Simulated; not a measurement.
**LiAlSi4O10: field gradients at two levels of theory**

Cell: a Materials Project structure (computed, not necessarily an observed phase), atoms as given.

Space group P2/c (No. 13); a = 7.7338, b = 5.2279, c = 11.9480 Å, β = 113.13°.

```csv
site,Wyckoff,site symmetry,x,y,z
Li,2f,2,0.5000,0.2575,0.7500
Al,2f,2,0.5000,0.7579,0.7500
Si5,4g,1,0.2105,0.9991,0.3521
Si9,4g,1,0.2106,0.5048,0.0019
O13,4g,1,0.7493,0.7872,0.5410
O14,4g,1,0.3650,0.0221,0.2919
O21,4g,1,0.7715,0.2875,0.5906
O22,4g,1,0.3664,0.4620,0.1388
O23,2c,-1,0.0000,0.5000,0.5000
O25,2e,2,0.0000,0.9566,0.7500
```

One atom of each set is listed.

First run. All values are calculated (DFT, PBE, plane waves and PAW, scalar-relativistic, 420 eV cutoff, Γ-centred 3×5×2 k-points, Fermi–Dirac smearing 0.02 eV), not measured.

```
site  V_zz (10²¹ V/m²)     η
  Li            -0.024  0.73
  Al             -0.89  0.60
 Si5             -1.26  0.21
 Si9             -1.14  0.30
 O13              9.91  0.17
 O14              7.06  0.36
 O21             10.16  0.15
 O22              7.19  0.31
 O23             10.55  0.02
 O25             10.25  0.06
```

Second run. The same atoms and settings, except that the functional is r2SCAN and the cutoff is 500 eV.

**Question.** Given the first result, estimate the second.

**Answer.** 

```tsv
site	V_zz	η	change of V_zz
Li	-0.015	0.78	+0.01
Al	-0.92	0.57	-0.03
Si5	-1.25	0.22	+0.01
Si9	-1.14	0.32	0.00
O13	9.77	0.17	-0.14
O14	6.83	0.35	-0.23
O21	10.02	0.15	-0.14
O22	6.95	0.30	-0.24
O23	10.41	0.02	-0.14
O25	10.12	0.06	-0.13
```

The largest change of V_zz is on O22, from 7.19 to 6.95. In per cent, |V_zz| changes by +3 on Al, 0 on Si, -3 to -1 on O (all sites that start above 0.5).

For the second run: The largest force is 0.3 eV/Å, so the atoms aren't at the calculated equilibrium and relaxing them would move these values. With these PAW files V_zz is typically within 2 to 3 % of all-electron values, but misses above 10 % occur on Al.

Time and hardware: of two timed runs behind this (inputs of 32 atoms), the shorter needed 28 s of wall time and the longer 47 s, on one thread of AMD EPYC 9R45 (Zen 5). Launch command: `dft run input.yaml --threads 1 --pin off --max-ram 2560MiB --backend cpu --events-out ev --progress --plain --runs-dir out`. The hosts were shared, and the program was a development build.
